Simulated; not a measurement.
# Structure relaxation of ZrGe2

Level of theory: DFT PBE, scalar-relativistic, plane waves, PAW. Cutoff 420 eV, Γ-centred k mesh, Gaussian smearing, no spin polarisation in the final step.

This is the end of a relaxation of cell and atoms.

```yaml
crystal:
  lattice:
    - [1.92313, -7.57295, 0.00000]
    - [1.92313, 7.57295, 0.00000]
    - [0.00000, 0.00000, 3.80785]
  atoms:
    - { symbol: Zr, position: [0.89524, 0.10476, 0.75000] }
    - { symbol: Zr, position: [0.10476, 0.89524, 0.25000] }
    - { symbol: Ge, position: [0.25022, 0.74978, 0.75000] }
    - { symbol: Ge, position: [0.74978, 0.25022, 0.25000] }
    - { symbol: Ge, position: [0.55953, 0.44047, 0.75000] }
    - { symbol: Ge, position: [0.44047, 0.55953, 0.25000] }
```

The zero of energy is the elements' standard structures at the same level; no fitted shifts are applied.

(1) What space group does it have?

(2) How far does it lie from the elements in energy?

(3) Is it a metal?

Results:

(1) Cmcm (No. 63). Conventional cell: a = 3.846 Å, b = 15.146 Å, c = 3.808 Å. Zr has 8 Ge at 2.79–2.92 Å and 2 Ge at 3.14 Å; around Ge on Wyckoff site c (2 atoms of the primitive cell) lie 4 Ge at 2.71 Å and 4 Zr at 2.91–2.92 Å; Ge on Wyckoff site c (2 atoms of the primitive cell) has 2 Ge at 2.62 Å and 4 Zr at 2.79 Å.

(2) -0.61 eV/atom.

(3) Yes, bands cross the Fermi level on the 10×10×10 mesh.

The final run used a 10×10×10 mesh on its 6-atom cell and 0.10 eV smearing. The k mesh leaves about 4 meV/atom of noise in metals.

Cost: 3 runs of about 8.5 core-minutes in all, on AMD EPYC 7R43 (Zen 3) (shared hosts).